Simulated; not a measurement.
# MnNi: from the listed structure to its properties

Aim: for MnNi, relax cell and atoms, see whether it has a gap, which orbitals make up the states near it and how charge is shared and repeat the electronic structure at other levels of theory.

Method: DFT PBE, scalar-relativistic, plane waves, PAW.

## 1. The structure to begin with

It takes space group Pm-3m (No. 221, cubic). The conventional cell has a = 2.980 Å, b = 2.980 Å, c = 2.980 Å, α = 90.00°, β = 90.00°, γ = 90.00°. Around Mn (site symmetry m-3m) lie 8 Ni at 2.58 Å. Ni (site symmetry m-3m) has 8 Mn at 2.58 Å as nearest neighbours.

Structure file:

```xyz
2
Lattice="2.9800 0.0000 0.0000 0.0000 2.9800 0.0000 0.0000 0.0000 2.9800" Properties=species:S:1:pos:R:3 pbc="T T T"
Mn    0.0000    0.0000    0.0000
Ni    1.4900    1.4900    1.4900
```

Source of the structure: the Crystallography Open Database.

## 2. A first look at the start

The input, input.yaml:

```yaml
crystal:
  lattice:
    - [2.98, 0.0, 0.0]
    - [0.0, 2.98, 0.0]
    - [0.0, 0.0, 2.98]
  atoms:
    - { symbol: Mn, position: [0.0, 0.0, 0.0], spin: 4.0 }
    - { symbol: Ni, position: [0.5, 0.5, 0.5], spin: 2.0 }
basis:
  ecutwfc: 420
kpoints:
  mp_grid: { grid: [6, 6, 6] }
hamiltonian:
  xc: pbe
scf:
  occupations: { method: gaussian, width: 0.1 }
  lower_state_search: "off"
output:
  forces: true
  stress: true
  eigenvalues: true
  populations: true
magnetization:
  spin_polarized: true
```

Standard output, cut to the lines that bear on the results:

```text
[...]
SCF converged after 15 iterations
Magnetization: 4.5807 μB (18.7904 up, 14.2096 down)
Absolute magnetization: 4.7109 μB (∫|ρ↑−ρ↓|, with the PAW one-centre terms)
Spin contamination: 0.0885 ħ² per cell (⟨S²⟩ above its minimum at these occupations)
Per-site moments (μB) at R_I (Å): [(3.595345331609831, 1.0645617276020212), (0.8798843809840635, 1.0645617276020212)]
Free energy (F): -9738.552318 eV
[...]
E sigma→0 (E₀):  -9738.546590 eV
Entropy (-TS):   -0.011456 eV (-5.728 meV/atom)
Fermi energy:    15.467914 eV
[...]
--- Forces (eV/Å), atoms counted from 1 ---
  atom   1  Mn    -0.00000000     0.00000000    -0.00000000
  atom   2  Ni     0.00000000     0.00000000    -0.00000000
[...]
--- Stress (GPa, compression-positive) ---
       -7.556009      -0.000000       0.000000
       -0.000000      -7.556009       0.000000
        0.000000       0.000000      -7.556009
  P = ⅓ Tr σ = -7.5560 GPa (-75.560 kbar)
--- Band table (eV; the first three rows and the last of 40) ---
  k-point 0 ↑: bands = ["-88.3474", "-65.3947", "-48.7171", "-48.7171", "-48.7171", "-34.1010", "-34.1010", "-34.1010", "7.1440", "11.0589", "11.0589", "13.0081", "13.0081", "13.0081", "13.9676", "13.9676", "14.8898", "14.8898", "14.8898", "23.5820", "23.5820", "23.5820", "28.9706", "28.9706"]
[...]
--- Löwdin populations: 2 sites ---
  site symbol       q [e]    m [muB]
     0     Mn     14.6582     3.8364
     1     Ni     17.8575     0.8096
  spilling = 0.014675 (of n_electrons = 33.000000)
```

It took 2.5 s on 1 thread of an x86-64 CPU, shared host; peak memory 0.35 GiB.

Per atom:

```
atom  moment in the atom's sphere (μB)  Löwdin electrons
 Mn1                              3.60             14.66
 Ni2                              0.88             17.86
```

The Löwdin counts miss 0.48 of the 33 electrons, which the atomic orbitals do not span, so they are no charges.

Read-out: pressure -7.6 GPa, largest force 0.00 eV/Å, gap on this mesh none (metal). By this gap the next run takes a mesh of 14×14×14.

## 3. The relaxation

The input, input.yaml:

```yaml
crystal:
  lattice:
    - [2.98, 0.0, 0.0]
    - [0.0, 2.98, 0.0]
    - [0.0, 0.0, 2.98]
  atoms:
    - { symbol: Mn, position: [0.0, 0.0, 0.0], spin: 3.95 }
    - { symbol: Ni, position: [0.5, 0.5, 0.5], spin: 0.97 }
basis:
  ecutwfc: 420
kpoints:
  mp_grid: { grid: [14, 14, 14] }
hamiltonian:
  xc: pbe
scf:
  occupations: { method: gaussian, width: 0.1 }
output:
  forces: true
  stress: true
  eigenvalues: true
  populations: true
magnetization:
  spin_polarized: true
relax:
  adjacent_minimum: "off"
  f_tol: 0.005
  max_steps: 80
  cell: { stress_tol: 0.05 }
```

Standard output:

```text
Warning: RAYON_NUM_THREADS=1 ignored (pool sized by the plan → 1); use --threads N
Engine: dft, x86_64-unknown-linux-gnu
Pseudopotentials: kind: paw
Pseudopotential: Mn, paw, valence charge 15, recommended cutoff 420 eV (normal), Mn.paw
Pseudopotential: Ni, paw, valence charge 18, recommended cutoff 420 eV (normal), Ni.paw
Functional definition: PBE
  parameter kappa = 0.804
  parameter beta = 0.06672455060314922
  exchange = pbe_x(kappa = kappa, mu = beta*pi^2/3)
  correlation = pbe_c(beta = beta)
Crystal: 2 atoms, lattice volume = 26.464 Å³
Basis set: ecut = 420 eV, 485 PW (Γ), exchange–correlation on 40×40×40 points (8 copies of the dense FFT grid, shifted against one another)
Bands: 23, of which v1, the nominal top of the filled ones, is band 17 counted from 1 (16 counted from 0)
Symmetry: 48 space group operations
Space group: Pm-3m (ITA 221), of the structure as read, at distance tolerance 3.0e-5 Å
Magnetic group: BNS 221.92 (UNI 1594), of the structure as read, at distance tolerance 3.0e-5 Å
k-points: 120 of 2744
Non-local potential: Mn, projectors of the file, l = 0: 3, l = 1: 2, l = 2: 3, l = 3: 1
Non-local potential: Ni, projectors of the file, l = 0: 3, l = 1: 2, l = 2: 3, l = 3: 1
PAW form: soft (Blöchl's): semilocal exchange-correlation on the pseudo side does not see the compensation charge
PAW one-centre angular grid: Mn, 590 points (default); XC on 64 Gauss nodes
PAW one-centre angular grid: Ni, 590 points (default); XC on 64 Gauss nodes
Initial density: superposition of atomic densities (chi_scale 0.1, normalization cell)
Starting moments: Σ|m| = 4.92 μB on 2 of 2 sites
Initial wavefunctions: pseudopotential atomic-orbital guess
Functional: x = pbe(κ = 0.804, μ = 0.2195149727645171), c = pbe(β = 0.06672455060314922)
iter 1 solved again at ethr=1.73e-3 eV; its pass at ethr=3.10e-3 eV (dr2=5.72e-1 eV) is discarded
SCF iter   1: F=—  HF=-9737.504263 eV  |F-HF|=—  |Δ(HF+E_count)|=         —  Δρ=4.37e-2 (↑2.63e-2 ↓4.37e-2)  dr2=5.71e-1  dr2_m=1.43e-1  M=4.584 μB ∫|m|=4.648 μB  β_m=0.30  ethr=1.73e-3  ⟨swp⟩=1.0  Hψ=27293  notcnv=0
Mixer restart at iter 1: flushing history
preconditioner: auto → none  [metal: Δε(μ)=0.009 eV  Ē_g=7.944 eV  σ=0.100 eV  W_gap=0.05  n_scr=6 (ndim 8)  ℏωp=29.8 eV  f_vac=0.000  D(μ)=1.62/eV (n_scr^D=18)  sad-step TF]
SCF iter   2: F=—  HF=-9737.530778 eV  |F-HF|=—  |Δ(HF+E_count)|=   2.65e-2  Δρ=2.04e-2 (↑2.04e-2 ↓1.98e-2)  dr2=1.83e-1  dr2_m=4.73e-2  M=4.575 μB ∫|m|=4.659 μB  β_m=0.36  ethr=1.73e-3  ⟨swp⟩=2.2  Hψ=8177  notcnv=0
SCF iter   3: F=—  HF=-9738.004656 eV  |F-HF|=—  |Δ(HF+E_count)|=         —  Δρ=1.81e-2 (↑1.81e-2 ↓1.53e-2)  dr2=7.70e-2  dr2_m=3.49e-2  M=4.599 μB ∫|m|=4.706 μB  β_m=0.36  ethr=5.54e-4  ⟨swp⟩=2.7  Hψ=10245  notcnv=0  defer=168
Mixer restart at iter 3: flushing history
SCF iter   4: F=—  HF=-9738.227287 eV  |F-HF|=—  |Δ(HF+E_count)|=   2.23e-1  Δρ=1.96e-2 (↑1.30e-2 ↓1.96e-2)  dr2=1.90e-1  dr2_m=8.10e-3  M=4.522 μB ∫|m|=4.637 μB  β_m=0.32  ethr=2.33e-4  ⟨swp⟩=2.5  Hψ=10326  notcnv=0  defer=276
SCF iter   5: F=—  HF=-9738.335012 eV  |F-HF|=—  |Δ(HF+E_count)|=   1.08e-1  Δρ=7.85e-3 (↑7.85e-3 ↓5.78e-3)  dr2=9.32e-3  dr2_m=6.93e-3  M=4.553 μB ∫|m|=4.678 μB  β_m=0.37  ethr=2.33e-4  ⟨swp⟩=2.1  Hψ=9593  notcnv=0  defer=276
SCF iter   6: F=—  HF=-9738.512949 eV  |F-HF|=—  |Δ(HF+E_count)|=   1.78e-1  Δρ=7.60e-3 (↑5.11e-3 ↓7.60e-3)  dr2=2.00e-2  dr2_m=3.65e-3  M=4.526 μB ∫|m|=4.667 μB  β_m=0.27  ethr=2.82e-5  ⟨swp⟩=2.0  Hψ=10226  notcnv=0  defer=275
SCF iter   7: F=—  HF=-9738.554808 eV  |F-HF|=—  |Δ(HF+E_count)|=   4.19e-2  Δρ=2.19e-3 (↑1.64e-3 ↓2.19e-3)  dr2=9.13e-4  dr2_m=6.38e-4  M=4.516 μB ∫|m|=4.664 μB  β_m=0.48  ethr=2.82e-5  ⟨swp⟩=2.8  Hψ=10487  notcnv=0  defer=275
SCF iter   8: F=—  HF=-9738.568438 eV  |F-HF|=—  |Δ(HF+E_count)|=   1.36e-2  Δρ=2.08e-3 (↑4.37e-4 ↓2.08e-3)  dr2=6.09e-4  dr2_m=3.67e-4  M=4.507 μB ∫|m|=4.661 μB  β_m=0.74  ethr=2.77e-6  ⟨swp⟩=2.0  Hψ=8214  notcnv=0  defer=269
SCF iter   9: F=-9738.564891 eV  HF=-9738.568363 eV  |F-HF|=3.47e-3  |Δ(HF+E_count)|=   7.59e-5  Δρ=5.98e-3 (↑1.53e-3 ↓5.98e-3)  dr2=7.45e-3  dr2_m=2.09e-3  M=4.500 μB ∫|m|=4.655 μB  β_m=0.74  ethr=1.85e-6  ⟨swp⟩=2.1  Hψ=10760  notcnv=0  defer=269
SCF iter  10: F=-9738.569303 eV  HF=-9738.569315 eV  |F-HF|=1.20e-5  |Δ(HF+E_count)|=   9.53e-4  Δρ=2.43e-4 (↑5.18e-5 ↓2.43e-4)  dr2=1.47e-5  dr2_m=3.20e-6  M=4.504 μB ∫|m|=4.658 μB  β_m=0.86  ethr=1.85e-6  ⟨swp⟩=2.0  Hψ=10877  notcnv=0  defer=269
SCF iter  11: F=-9738.569306 eV  HF=-9738.569313 eV  |F-HF|=7.06e-6  |Δ(HF+E_count)|=   2.21e-6  Δρ=2.01e-4 (↑6.40e-5 ↓2.01e-4)  dr2=1.44e-5  dr2_m=1.27e-6  M=4.505 μB ∫|m|=4.659 μB  β_m=0.74  ethr=4.46e-8  ⟨swp⟩=2.0  Hψ=7608  notcnv=0  defer=269
SCF iter  12: F=-9738.569312 eV  HF=-9738.569314 eV  |F-HF|=2.78e-6  |Δ(HF+E_count)|=   1.06e-6  Δρ=1.16e-4 (↑3.99e-5 ↓1.16e-4)  dr2=5.05e-6  dr2_m=3.87e-7  M=4.505 μB ∫|m|=4.659 μB  β_m=0.87  ethr=4.35e-8  ⟨swp⟩=1.0  Hψ=5521  notcnv=0  defer=269
SCF iter  13: F=-9738.569314 eV  HF=-9738.569315 eV  |F-HF|=2.84e-7  |Δ(HF+E_count)|=   3.41e-7  Δρ=4.55e-5 (↑2.35e-5 ↓4.55e-5)  dr2=7.09e-7  dr2_m=9.88e-8  M=4.505 μB ∫|m|=4.658 μB  β_m=0.82  ethr=1.53e-8  ⟨swp⟩=1.3  Hψ=5626  notcnv=0  defer=269
SCF iter  14: F=-9738.569315 eV  HF=-9738.569315 eV  |F-HF|=4.32e-8  |Δ(HF+E_count)|=   6.54e-8  Δρ=1.57e-5 (↑5.04e-6 ↓1.57e-5)  dr2=9.06e-8  dr2_m=7.47e-9  M=4.505 μB ∫|m|=4.658 μB  β_m=0.91  ethr=2.15e-9  ⟨swp⟩=2.3  Hψ=6957  notcnv=0  defer=269
SCF iter  15: F=-9738.569315 eV  HF=-9738.569315 eV  |F-HF|=3.26e-8  |Δ(HF+E_count)|=   1.20e-8  Δρ=9.34e-6 (↑3.09e-6 ↓9.34e-6)  dr2=3.56e-8  dr2_m=2.82e-9  M=4.505 μB ∫|m|=4.658 μB  ethr=2.74e-10  ⟨swp⟩=5.4  Hψ=20384  notcnv=0
at 1 of the mixer's solves, the last at iteration 8, it left a direction of its history that read negative out of its fit and stepped the other way along it
the search or the solves at the SCF's close seem to have found levels that the self-consistency loop had missed (the run counts 1). By its estimate they hold under 1e-12 electrons; where the run keeps them, the occupations were computed again with them
SCF 1 converged in 15 iterations: F = -9738.569315 eV  dr2 = 3.56e-8
relax step   1: F+E_penalty+E_count = -9738.56931470 eV  Δ(F+E_penalty+E_count) = +0.000e0 eV  max|allowed force component| = 4.201e-29 eV/Å  Δτ_max = 0.0000 Å  P = -7.857 GPa  Ω = 26.464 Å³  (15 SCF iters, dr2 threshold 1.00e-7 eV, accepted)
[... 16 lines left out ...]
relax step   2: F+E_penalty+E_count = -9738.60735115 eV  Δ(F+E_penalty+E_count) = -3.804e-2 eV  max|allowed force component| = 1.137e-29 eV/Å  Δτ_max = 0.0000 Å  P = -2.401 GPa  Ω = 25.311 Å³  energy of the carried Pulay correction = +4.579e-4 eV  (9 SCF iters, dr2 threshold 2.00e-7 eV, accepted)
[... 13 lines left out ...]
relax step   3: F+E_penalty+E_count = -9738.61089104 eV  Δ(F+E_penalty+E_count) = -3.540e-3 eV  max|allowed force component| = 5.160e-30 eV/Å  Δτ_max = 0.0000 Å  P = +0.187 GPa  Ω = 24.835 Å³  energy of the carried Pulay correction = +6.530e-4 eV  (8 SCF iters, dr2 threshold 2.00e-7 eV, accepted)
[... 11 lines left out ...]
relax step   4: F+E_penalty+E_count = -9738.61089660 eV  Δ(F+E_penalty+E_count) = -5.562e-6 eV  max|allowed force component| = 4.523e-29 eV/Å  Δτ_max = 0.0000 Å  P = -0.003 GPa  Ω = 24.869 Å³  energy of the carried Pulay correction = +6.391e-4 eV  (7 SCF iters, dr2 threshold 8.71e-8 eV, accepted)
[... 15 lines left out ...]
relax step   5: F+E_penalty+E_count = -9738.61012890 eV  Δ(F+E_penalty+E_count) = +7.677e-4 eV  max|allowed force component| = 1.657e-29 eV/Å  Δτ_max = 0.0000 Å  P = +0.025 GPa  Ω = 24.869 Å³  stress off target by 2.48e-2 GPa  SCF on the basis re-selected at this cell (its energy is not comparable with the rows above)  (11 SCF iters)
basis re-selected at this cell: Δ(F+E_penalty+E_count) = +7.677e-4 eV, ΔP = +0.028 GPa vs the last step (what re-selecting the basis moved, of the pressure what is left beyond the Pulay correction that the steps carried, after the strain that the cell walked since its last selection, with what the two solves' SCF thresholds leave and, on support functions, any second-order correction that the steps lacked; it is no measure of the basis error at this ecutwfc). This SCF's stress stands 2.48e-2 GPa from its target on what of the cell is left free (relax.cell.stress_tol is 5.00e-2 GPa) and its largest allowed force component is 1.66e-29 eV/Å (relax.f_tol is 5.00e-3 eV/Å): within both
SCF converged after 11 iterations
Magnetization: 4.4025 μB (18.7012 up, 14.2988 down)
Absolute magnetization: 4.5426 μB (∫|ρ↑−ρ↓|, with the PAW one-centre terms)
Spin contamination: 0.0782 ħ² per cell (⟨S²⟩ above its minimum at these occupations)
Per-site moments (μB) at R_I (Å): [(3.4622797776363208, 1.0427331726092255), (0.8415983579619213, 1.0427331726092255)]
Free energy (F): -9738.610129 eV
Harris-Foulkes:  -9738.610129 eV  (|F-HF|=1.82e-12)
Internal energy: -9738.601509 eV  (E = F + TS)
E sigma→0 (E₀):  -9738.605819 eV
Entropy (-TS):   -0.008620 eV (-4.310 meV/atom)
Fermi energy:    16.823702 eV
--- Per-component energies (eV) ---
  E_band       = -523.574662
  E_kinetic    = 583.957245
  E_local      = -5419.579385  (includes V_loc(G=0)·N_el)
  E_nonlocal   = 881.478082
  E_hartree    = 2255.826546
  E_xc         = -197.509124
  E_vxc        = -253.519629  (∫ρ·V_xc dr)
  E_paw        = -2932.410536  (= ΣΔE_a)
  E_vpaw       = -827.564490  (= ΣTr[D̂ρ^β])
  E_aug_tail   = 0.000464  (compensation charges beyond the density's cutoff)
  E_ewald      = -4910.364802
  E_smearing   = -0.008620  (= −TS)
  E_closure    = 0.000000  (closes the sum)
  Σ components = -9738.610129   (vs F -9738.610129, Δ=0.00e0)
--- Forces (eV/Å), atoms counted from 1 ---
  atom   1  Mn     0.00000000    -0.00000000    -0.00000000
  atom   2  Ni    -0.00000000    -0.00000000    -0.00000000
  max |Σ_I F_I| component: 4.37e-29 eV/Å
--- Stress (GPa, compression-positive) ---
        0.024789       0.000000      -0.000000
        0.000000       0.024789      -0.000000
       -0.000000      -0.000000       0.024789
  P = ⅓ Tr σ = 0.0248 GPa (0.248 kbar)
--- Band table (eV; the first three rows and the last of 240) ---
  k-point 0 ↑: bands = ["-87.1707", "-64.1062", "-47.5408", "-47.5408", "-47.5408", "-32.8094", "-32.8094", "-32.8094", "8.0399", "12.0352", "12.0352", "14.1573", "14.1573", "14.1573", "15.2523", "15.2523", "16.2448", "16.2448", "16.2448", "25.2049", "25.2049", "25.2049", "30.8129"]
  k-point 1 ↑: bands = ["-87.1707", "-64.1059", "-47.5416", "-47.5407", "-47.5407", "-32.8132", "-32.8092", "-32.8092", "8.1386", "12.0729", "12.0750", "14.1564", "14.1564", "14.1815", "15.2131", "15.2679", "16.1670", "16.1670", "16.2190", "24.4861", "25.3875", "25.3875", "30.8404"]
  k-point 2 ↑: bands = ["-87.1705", "-64.1051", "-47.5440", "-47.5404", "-47.5404", "-32.8237", "-32.8085", "-32.8085", "8.4307", "12.1762", "12.1926", "14.1568", "14.1568", "14.2531", "15.0969", "15.3129", "15.9556", "15.9556", "16.1430", "22.9560", "25.9128", "25.9128", "30.9247"]
  k-point 119 ↓: bands = ["-86.0818", "-60.2277", "-46.5020", "-46.5020", "-46.5020", "-29.0927", "-29.0927", "-29.0927", "14.0985", "14.0985", "14.0985", "15.2768", "15.2768", "15.2768", "16.3765", "16.3765", "19.6096", "19.6096", "24.3845", "24.6946", "24.6946", "24.6946", "25.6528"]
--- Relaxed structure (4 steps of the walk, 4 accepted, 1 SCFs on fresh bases) ---
  F+E_penalty+E_count = -9738.61012890 eV   max|allowed force component| = 1.657e-29 eV/Å   (the final SCF, on the basis selected at the relaxed cell)
  cell:  # Å, volume = 24.8689 Å³
    - [2.9188958928430977, -1.2839532962581572e-34, -6.419766481290787e-35]
    - [-1.2839532962581572e-34, 2.9188958928430977, -3.209883240645393e-35]
    - [-3.2098832406453932e-34, 0.0, 2.9188958928430977]
  atoms:
    - { symbol: Mn, position: [-1.2868893973670072e-85, 2.0196413007489955e-36, -8.078565202967818e-36] }
    - { symbol: Ni, position: [0.49999999999999994, 0.49999999999999994, 0.49999999999999994] }
--- Löwdin populations: 2 sites ---
  site symbol       q [e]    m [muB]
     0     Mn     14.6811     3.7191
     1     Ni     17.8509     0.7653
  spilling = 0.014179 (of n_electrons = 33.000000)
```

It took 49 s on 1 thread of an x86-64 CPU, shared host; peak memory 0.48 GiB.

The steps of the relaxation:

| step | E - E(step 1) (eV/cell) | largest force component (eV/Å) | pressure (GPa) | volume (Å³) |
| --- | --- | --- | --- | --- |
| 1 | 0.0000 | 0.0000 | -7.86 | 26.46 |
| 2 | -0.0380 | 0.0000 | -2.40 | 25.31 |
| 3 | -0.0416 | 0.0000 | 0.19 | 24.84 |
| 4 | -0.0416 | 0.0000 | 0.00 | 24.87 |
| 5 | -0.0408 | 0.0000 | 0.02 | 24.87 |

Step 1 is the start. Step 5 repeats the geometry before it on a plane-wave basis chosen anew for that cell, so its energy need not be comparable with the rows above.

|  | before | after | change |
| --- | --- | --- | --- |
| a (Å) | 2.980 | 2.919 | -2.1 % |
| b (Å) | 2.980 | 2.919 | -2.1 % |
| c (Å) | 2.980 | 2.919 | -2.1 % |
| volume (Å³/atom) | 13.23 | 12.43 | -6.0 % |
| shortest distance (Å) | 2.581 | 2.528 | -2.1 % |
| space group (0.01 Å) | Pm-3m | Pm-3m | same |

Forces and stress were held to the start's 48 operations: a distortion of lower symmetry was not tested.

Per atom:

```
atom  moment in the atom's sphere (μB)  Löwdin electrons
 Mn1                              3.46             14.68
 Ni2                              0.84             17.85
```

The Löwdin counts miss 0.47 of the 33 electrons, which the atomic orbitals do not span, so they are no charges.

[end of part 1 of 3]
